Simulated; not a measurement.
**BiF3: stiffness from a series of strains**

```xyz
4
Lattice="0.0000 2.8927 2.8927 2.8927 0.0000 2.8927 2.8927 2.8927 0.0000" Properties=species:S:1:pos:R:3 pbc="T T T"
Bi    0.0000    0.0000    0.0000
F     2.8927    2.8927    2.8927
F     1.4463    1.4463    1.4463
F     4.3390    4.3390    4.3390
```

Atoms are numbered in the order listed.

The cell comes from COD entry 7202529, which wasn't checked; take it as a given geometry.

Spin–orbit coupling is left out, though it moves levels of the heavy atoms by tenths of an eV or more.

These are results of DFT, LDA, all-electron LAPW, scalar-relativistic, not measurements.

The runs use a Γ-centred 8×8×8 k mesh, Fermi–Dirac smearing of 0.01 eV, basis error target 0.5 meV/atom, no spin polarisation.

The strain is applied along the Cartesian axes of the cell as listed (γ is the engineering shear, twice εxy = εyz = εzx). Fractional coordinates are held (clamped ions).

σ is the change of stress from the unstrained cell, whose pressure is -11.24 GPa (positive in compression); in σ tension is positive, so slopes are stress–strain coefficients at that pressure.

Only quantities that a quadratic follows smoothly over the whole series are listed; rougher ones are left out.

```
      γ  σxy (GPa)
-0.0200      -1.54
-0.0100      -0.74
 0.0000       0.00
 0.0200       1.33
```

Q: Fit the series and read off the stiffness at zero strain.

A: Least-squares fits y = p0 + p1 x + p2 x² to the rows give σxy (GPa): p1 = 71.7, p2 = -270. So C44 (clamped ions) = 72 GPa.

Q: One run, at γ = 0.0100, is withheld. Predict its row.

A: The fits give 0.69; the run gave 0.69.

Time and hardware: 5 timed runs behind this (inputs of 4 atoms) took 46 to 67 s of wall time each (median 66 s), on one thread of Arm Neoverse V1. Launch command: `dft run input.yaml --threads 1 --pin off --max-ram 4096MiB --backend cpu --events-out ev --progress --plain --runs-dir out`. The hosts were shared, so the times are rough. The program was a development build.
